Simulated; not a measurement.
## Structure relaxation of Li₂Sn₅

Computed with an electronic-structure code, DFT PBE, scalar-relativistic, plane waves, PAW. Cutoff 420 eV, Γ-centred k mesh, Gaussian smearing, no spin polarisation in the final step.

The start is a database structure of Li₂Sn₅, space group P4/mbm (No. 127).

```
CELL_PARAMETERS angstrom
10.27400 0.00000 0.00000
0.00000 10.27400 0.00000
0.00000 0.00000 3.12500
ATOMIC_POSITIONS crystal
Li 0.17200 0.67200 0.50000
Li 0.32800 0.17200 0.50000
Li 0.82800 0.32800 0.50000
Li 0.67200 0.82800 0.50000
Sn 0.29540 0.43240 0.00000
Sn 0.56760 0.29540 0.00000
Sn 0.70460 0.56760 0.00000
Sn 0.43240 0.70460 0.00000
Sn 0.79540 0.06760 0.00000
Sn 0.06760 0.20460 0.00000
Sn 0.20460 0.93240 0.00000
Sn 0.93240 0.79540 0.00000
Sn 0.00000 0.50000 0.00000
Sn 0.50000 0.00000 0.00000
```

Steps on the 4×4×12 mesh (14 atoms). 4 of 5 steps are shown, and the free energy counts from the last. Trial steps that were taken back and renewals of the plane-wave basis can be among the rows.

```
step  ΔF (meV/atom) V (Å³/atom) P (GPa) largest force component (eV/Å)
   1            3.1        23.56     1.14                           0.073
   2            1.5        24.63    -0.77                           0.028
   3            0.1        24.20    -0.06                           0.002
   5            0.0        24.16     0.00                           0.001
```

A final relaxation ran on a 4×4×12 mesh. The relaxed crystal, P4/mbm (No. 127):

```
Li Sn
1.0
    10.36480    0.00000    0.00000
     0.00000   10.36480    0.00000
     0.00000    0.00000    3.14876
Li Sn
4 10
Cartesian
  1.8155 6.9979 1.5744
  3.3669 1.8155 1.5744
  8.5493 3.3669 1.5744
  6.9979 8.5493 1.5744
  3.0513 4.4697 0.0000
  5.8951 3.0513 0.0000
  7.3135 5.8951 0.0000
  4.4697 7.3135 0.0000
  8.2337 0.7127 0.0000
  0.7127 2.1311 0.0000
  2.1311 9.6521 0.0000
  9.6521 8.2337 0.0000
  0.0000 5.1824 0.0000
  5.1824 0.0000 0.0000
```

- Volume per atom: 24.16 Å³
- Density: 5.96 g/cm³
- Energy over the elements: -0.18 eV/atom
- Gap on the 4×4×12 mesh: 0 eV (a metal)

The zero of energy is the elements' standard structures at the same level; no fitted shifts are applied.

The final run used a 4×4×12 mesh on its 14-atom cell and 0.10 eV smearing. The k mesh leaves about 4 meV/atom of noise in metals.

Symmetry constrained the relaxation, so the result can be a saddle point.

Cost: 2 runs of about 20 core-minutes in all, on Arm Neoverse N1 (shared hosts).